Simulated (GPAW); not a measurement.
# NbB2 (P6/mmm) in GPAW: single point with r2SCAN

Aim: the single point of NbB2 with r2SCAN.

All numbers are computed with GPAW 26.7.0; they aren't measurements. Logs are shortened: lines on timing, memory, paths and dates and some standing lists are left out, and cuts for length are marked. The log counts tension as positive stress, the text compression.

## Step 1: Starting point

Symmetry: P6/mmm, No. 191, hexagonal system. The conventional cell has a = 3.086 Å, b = 3.086 Å, c = 3.306 Å, α = 90.00°, β = 90.00°, γ = 120.00°. Nb (site symmetry 6/mmm) is surrounded by 12 B at 2.43 Å. B (site symmetry -6m2) is surrounded by 3 B at 1.78 Å.

## Step 2: Single point, r2SCAN

File run.py:

```python
from ase import Atoms
from ase.dft.bandgap import bandgap
from ase.io import write
from ase.units import GPa
from gpaw import GPAW, PW

atoms = Atoms(['Nb', 'B', 'B'],
              cell=[[3.086, 0.0, 0.0],
                    [-1.543, 2.6725543961, 0.0],
                    [0.0, 0.0, 3.306]],
              scaled_positions=[[0.0, 0.0, 0.0],
                                [0.6666666667, 0.3333333333, 0.5],
                                [0.3333333333, 0.6666666667, 0.5]],
              pbc=True)

calc = GPAW(mode=PW(600),
            xc='MGGA_X_R2SCAN+MGGA_C_R2SCAN',
            kpts={'size': (8, 8, 7), 'gamma': True},
            occupations={'name': 'fermi-dirac', 'width': 0.05},
            nbands=21,
            maxiter=120,
            txt='gpaw.txt')
atoms.calc = calc
energy = atoms.get_potential_energy()
forces = atoms.get_forces()
stress = atoms.get_stress()
calc.write('gs.gpw')
write('result.traj', atoms)
print(f'Energy: {energy:.6f} eV')
print('Forces (eV/A):')
print(forces.round(4))
print('Stress (GPa):', (stress / GPa).round(3))
print('Fermi level:', round(calc.get_fermi_level(), 4), 'eV')
print(f'Gap: {bandgap(calc)[0]:.4f} eV, direct: {bandgap(calc, direct=True)[0]:.4f} eV')
```

Potentials or basis: GPAW PAW data sets (gpaw-data 1.2.1), pw.

Started as:

```sh
> OMP_NUM_THREADS=1 python run.py
```

gpaw.txt:

```text
__  _  _
 | _ |_)|_||  |
 |__||  | ||/\| - 26.7.0

Input parameters:
  mode=PW(ecut=600.0),
  kpts=MonkhorstPack(size=(8, 8, 7), gamma=True),
  maxiter=120,
  nbands=21,
  occupations=Occupations(name='fermi-dirac', width=0.05),
  xc=XC(name='MGGA_X_R2SCAN+MGGA_C_R2SCAN')

Diagonalizing LCAO Hamiltonian
Converting LCAO to pw mode

         B  B

       Nb

Atoms  # Å, Bohr magnetons
|   | symbol |         x |        y |        z |    initial magnetic moments |
|---|--------|-----------|----------|----------|-----------------------------|
| 0 |     Nb |  0.000000 | 0.000000 | 0.000000 | ( 0.0000,  0.0000,  0.0000) |
| 1 |      B |  1.543000 | 0.890851 | 1.653000 | ( 0.0000,  0.0000,  0.0000) |
| 2 |      B | -0.000000 | 1.781703 | 1.653000 | ( 0.0000,  0.0000,  0.0000) |

Unit cell  # Å
| periodic |         x |        y |        z |  lengths |     angles |
|----------|-----------|----------|----------|----------|------------|
|      yes |  3.086000 | 0.000000 | 0.000000 | 3.086000 |  90.000000 |
|      yes | -1.543000 | 2.672554 | 0.000000 | 3.086000 |  90.000000 |
|      yes |  0.000000 | 0.000000 | 3.306000 | 3.306000 | 120.000000 |

Number of symmetries: 24
Symmetry operations  # r_c * U_cc + t_c -> r_c
|    | kind |            matrix            |
|----|------|------------------------------|
|  0 |  σ   |  1, 1, 0,  0,-1, 0,  0, 0, 1 |
|  1 |  C2  |  1, 1, 0,  0,-1, 0,  0, 0,-1 |
|  2 |  C6  |  1, 1, 0, -1, 0, 0,  0, 0, 1 |
|  3 |  S6  |  1, 1, 0, -1, 0, 0,  0, 0,-1 |
|  4 |  E   |  1, 0, 0,  0, 1, 0,  0, 0, 1 |
|  5 |  σ   |  1, 0, 0,  0, 1, 0,  0, 0,-1 |
|  6 |  σ   |  1, 0, 0, -1,-1, 0,  0, 0, 1 |
|  7 |  C2  |  1, 0, 0, -1,-1, 0,  0, 0,-1 |
|  8 |  σ   |  0, 1, 0,  1, 0, 0,  0, 0, 1 |
|  9 |  C2  |  0, 1, 0,  1, 0, 0,  0, 0,-1 |
| 10 |  C3  |  0, 1, 0, -1,-1, 0,  0, 0, 1 |
| 11 |  S3  |  0, 1, 0, -1,-1, 0,  0, 0,-1 |
| 12 |  C6  |  0,-1, 0,  1, 1, 0,  0, 0, 1 |
| 13 |  S6  |  0,-1, 0,  1, 1, 0,  0, 0,-1 |
| 14 |  σ   |  0,-1, 0, -1, 0, 0,  0, 0, 1 |
| 15 |  C2  |  0,-1, 0, -1, 0, 0,  0, 0,-1 |
| 16 |  σ   | -1, 0, 0,  1, 1, 0,  0, 0, 1 |
| 17 |  C2  | -1, 0, 0,  1, 1, 0,  0, 0,-1 |
| 18 |  C2  | -1, 0, 0,  0,-1, 0,  0, 0, 1 |
| 19 |  i   | -1, 0, 0,  0,-1, 0,  0, 0,-1 |
| 20 |  C3  | -1,-1, 0,  1, 0, 0,  0, 0, 1 |
| 21 |  S3  | -1,-1, 0,  1, 0, 0,  0, 0,-1 |
| 22 |  σ   | -1,-1, 0,  0, 1, 0,  0, 0, 1 |
| 23 |  C2  | -1,-1, 0,  0, 1, 0,  0, 0,-1 |

BZ-sampling:
  Number of BZ points: 448
  Number of IBZ points: 40

  Monkhorst-Pack size: [8, 8, 7]
  Monkhorst-Pack shift: [0.0625, 0.0625, 0.0]

K-points  # in reciprocal-cell coordinates
|     |                                coordinates |     weight |
|-----|--------------------------------------------|------------|
|   0 | (  0.00000000,   0.00000000,   0.00000000) | 0.00223214 |
|   1 | (  0.00000000,   0.00000000,   0.14285714) | 0.00446429 |
|   2 | (  0.00000000,   0.00000000,   0.28571429) | 0.00446429 |
|   3 | (  0.00000000,   0.00000000,   0.42857143) | 0.00446429 |
|   4 | (  0.12500000,   0.00000000,   0.00000000) | 0.01339286 |
|   5 | (  0.12500000,   0.00000000,   0.14285714) | 0.02678571 |
|   6 | (  0.12500000,   0.00000000,   0.28571429) | 0.02678571 |
|   7 | (  0.12500000,   0.00000000,   0.42857143) | 0.02678571 |
|   8 | (  0.25000000,  -0.12500000,   0.00000000) | 0.01339286 |
|   9 | (  0.25000000,  -0.12500000,   0.14285714) | 0.02678571 |
| ... |                                            |            |
|  39 | (  0.50000000,   0.50000000,   0.42857143) | 0.01339286 |

Plane wave coefficients: 931
Cutoff: 600.0 eV

Spin-components: 1 (collinear spins)
Bands:           21
Projectors:      16
Spin-degeneracy: 2
Datatype:        complex128

Parallelization:
  kpt:    1
  domain: 1
  band:   1

Density:
  Valence electrons: 19.0
  Components: 1
  Grid points: [18 18 20]
  Charge: 0.0  # |e|

Potential:
  Grid points: [18 18 20]

species:
  Nb:
    name:    Niobium
    Z:       41.0
    valence: 13
    core:    28
    charge:  0.0  # [|e|]
    compensation charges:
      type: gauss
      rc: 0.40  # [Å]
      lmax: 2
    cutoffs:
      filter: 2.35  # [Å]
      core: 1.51  # [Å]
    projectors
    | kind |    occ | energy [eV] | rcut [Å] |
    |------|--------|-------------|----------|
    |   4s |  2.000 |     -58.361 |    1.323 |
    |   5s |  1.000 |      -3.980 |    1.323 |
    |   4p |  6.000 |     -34.526 |    1.323 |
    |   5p |  0.000 |      -1.111 |    1.323 |
    |   4d |  4.000 |      -3.041 |    1.244 |
    |    d |        |      24.171 |    1.244 |

    Using partial waves for Nb as LCAO basis

  B:
    name:    Boron
    Z:       5.0
    valence: 3
    core:    2
    charge:  0.0  # [|e|]
    compensation charges:
      type: gauss
      rc: 0.20  # [Å]
      lmax: 2
    cutoffs:
      filter: 1.14  # [Å]
      core: 1.38  # [Å]
    projectors
    | kind |    occ | energy [eV] | rcut [Å] |
    |------|--------|-------------|----------|
    |   2s |  2.000 |      -9.443 |    0.635 |
    |   2p |  1.000 |      -3.606 |    0.635 |
    |    s |        |      17.768 |    0.635 |
    |    p |        |      23.605 |    0.635 |
    |    d |        |       0.000 |    0.635 |

    Using partial waves for B as LCAO basis

Reference energy: -105245.126924  # eV

eigensolver:
  PPCG
  Converge bands: occupied
  niter=2

density mixing:
  MSR1-Mixer
  Pratt-step length: 0.05
  Maximum mixing coefficient: 0.75
  Old densities: 10
  SVD Regularization: 0.005
  Good broyden scale: 1.0
  Trust region scale: 1.0
  Backstep threshold: 4.0
  History deletion threshold: 6.0
  Fourier metric: weight=20.0, sigma=0.015

occupation numbers:
  Fermi-Dirac:
    width: 0.0500  # eV

poisson solver:
  ecut: 4800.0  # eV

xc functional:
  name: MGGA_X_R2SCAN+MGGA_C_R2SCAN with 2 nearest neighbor stencil

convergence criteria:
- Maximum [total energy] change in last 3 cyles: 0.0005 eV / valence electron
- Maximum integral of absolute [dens]ity change: 0.0001 electrons / valence electron
- Maximum integral of absolute [eigenst]ate change: 4e-08 eV^2 / valence electron
maximum number of iterations: 120

SCF iterations
|iter     | |      energy | eigst |  dens |
|---------|-|-------------|-------|-------|
|iter:   1| |  -46.306952 | +0.26 |       |
|iter:   2| |  -40.851918 | -1.72 | -0.81 |
|iter:   3| |  -38.639138 | -1.01 | -0.87 |
|iter:   4| |  -38.695147 | -2.82 | -1.72 |
|iter:   5| |  -38.708400 | -3.17 | -2.01 |
|iter:   6| |  -38.709276 | -4.51 | -2.58 |
|iter:   7| |  -38.709320c| -5.26 | -3.20 |
|iter:   8| |  -38.709318c| -7.11 | -3.85 |
|iter:   9| |  -38.709318c| -8.31c| -4.59c|

Converged in 9 steps
Energy contributions relative to reference atoms: (reference = -105245.126924)

Energy contributions:
  Kinetic:          10.532329
  Coulomb:         -12.511606
  Zero:             -0.161919
  External:          0.000000
  Xc:              -36.563441
  Entropy:          -0.009360
  Spinorbit:         0.000000
  ----------------------------
  Free energy:     -38.713998
  Extrapolated:    -38.709318

dipole moment: (-5.642773, -9.773569, -12.090089)  # |e|*Ang

Fermi level: 14.237
Eigenvalues  # (at kpt = [0.000, 0.000, 0.000])
| band index |      eig [eV] | occ [0-2] |
|------------|---------------|-----------|
|          0 |       -43.462 |     2.000 |
|          1 |       -18.972 |     2.000 |
|          2 |       -18.487 |     2.000 |
|          3 |       -18.487 |     2.000 |
|          4 |        -1.116 |     2.000 |
|          5 |         9.640 |     2.000 |
[... 9 lines left out ...]
|         15 |        18.779 |     0.000 |
|         16 |        22.496 |     0.000 |
|        ... |               |           |
|         20 |        35.488 |     0.000 |

No gap
No difference between direct/indirect transitions

Forces  # eV/Ang
|        x |        y |       z |
|----------|----------|---------|
|  0.00000 | -0.00000 | 0.00000 |  # Nb   0
| -0.00000 |  0.00000 | 0.00000 |  # B    1
|  0.00000 |  0.00000 | 0.00000 |  # B    2

Stress tensor  # eV/Ang^3
|         x |         y |         z |
|-----------|-----------|-----------|
| -0.022928 |  0.000000 |  0.000000 |
| -0.000000 | -0.022928 |  0.000000 |
|  0.000000 |  0.000000 | -0.037100 |

# Writing to gs.gpw (mode='')
```

It took 40 s on 1 thread of Intel Xeon Platinum 8488C (Sapphire Rapids), shared host; peak memory 0.26 GiB.

Results:

- Free energy: -38.7140 eV
- Pressure: 4.4 GPa
- Band gap on the k mesh: none (metal or under the smearing width)

Caveat: the cutoff is short for stress and forces, so pressures can be off by a GPa or more; the PAW data sets were made with another functional, which shifts forces and pressure a little.

## Step 3: The reference run

An earlier run on the cell as given: functional PBEsol; potentials or basis PAW data sets generated in the run's folder for this functional; cutoff 800 eV; basis pw; k mesh 10 × 10 × 8; occupations fermi-dirac, width 0.05 eV; no spin polarisation.

* Pressure: -0.7 GPa
* Band gap on the k mesh: none (metal or under the smearing width)
